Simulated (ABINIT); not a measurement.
The system is ScAs.

```
As Sc
1.0
     0.00000    2.73200    2.73200
     2.73200    0.00000    2.73200
     2.73200    2.73200    0.00000
As Sc
1 1
Cartesian
  2.7320 2.7320 2.7320
  0.0000 0.0000 0.0000
```

Base run:

```yaml
Program: ABINIT 10.8.3 (patched build)
Functional: LDA
Potentials_or_basis: JTH PAW LDA v2.0 sp
Cutoff: 408 eV
k_mesh: 8 × 8 × 8
Occupations: fermi-dirac, width 0.05 eV
Spin: no spin polarisation
```

Its results: band gap on the k mesh none (metal or under the smearing width); pressure -5.2 GPa.

Task: After a change of settings the same cell gave: band gap on the k mesh none (metal or under the smearing width); pressure 1.0 GPa. Which change was it?
A. potentials or basis from JTH PAW LDA v2.0 sp to JTH PAW LDA v2.0; k mesh from 8 × 8 × 8 to 10 × 10 × 10; valence electrons from 16 to 26
B. potentials or basis from JTH PAW LDA v2.0 sp to JTH PAW LDA v2.0; k mesh from 8 × 8 × 8 to 3 × 3 × 3; valence electrons from 16 to 26
C. potentials or basis from JTH PAW LDA v2.0 sp to JTH PAW LDA v2.0; spin from no spin polarisation to spin-orbit coupling, no magnetisation; valence electrons from 16 to 26
D. functional from LDA to PBE; potentials or basis from JTH PAW LDA v2.0 sp to PseudoDojo NC SR PBE v0.4.1 standard; cutoff from 408 eV to 1143 eV; valence electrons from 16 to 26

Result: D.

Caveats: this set keeps more shells in the core, which shifts pressures and gaps (some runs).

Timing: 7 timed runs behind this (inputs of 2 atoms) needed 3.5 s to 6.7 min of wall time each (median 80 s), on one thread of Arm Neoverse V1. Among them: LDA single point (2 runs), 3.5 to 26 s each; LDA band structure, 46 s; PBE band structure, 4.6 min; LDA band structure with spin-orbit coupling, 6.7 min. Launch command: `abinit run.abi > log 2>&1`. This isn't a like-for-like benchmark. The hosts were shared with other jobs, which can slow a run.
